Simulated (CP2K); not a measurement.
The system is NbC (Niobocarbide).

```
Nb C
1.0
     3.16013    0.00000    0.00000
     1.58007    2.73675    0.00000
     1.58007    0.91225    2.58024
Nb C
1 1
Direct
  0.00000 0.00000 0.00000
  0.50000 0.50000 0.50000
```

Program: CP2K 2026.2. Alike in all runs: task band structure; level PBE; no spin polarisation; cell as given; k mesh 10 × 10 × 10; smearing fermi-dirac 0.05 eV. Hardware: 1 thread of Arm Neoverse V2 (shared host).

**Question.** Order these runs on this cell by their wall time, lowest first.
A. potentials or basis POTENTIAL_UZH Nb GTH-PBE-q13, C GTH-PBE-q4; TZV2P-MOLOPT-PBE-GTH basis; ADDED_MOS [13]
B. potentials or basis GTH_POTENTIALS Nb GTH-PBE-q13, C GTH-PBE-q4; SZV-MOLOPT-SR-GTH basis; ADDED_MOS [5]
C. potentials or basis POTENTIAL_UZH Nb GTH-PBE-q13, C GTH-PBE-q4; DZVP-MOLOPT-PBE-GTH basis; ADDED_MOS [13]

**Answer.** B (20 s), C (54 s), A (120 s).
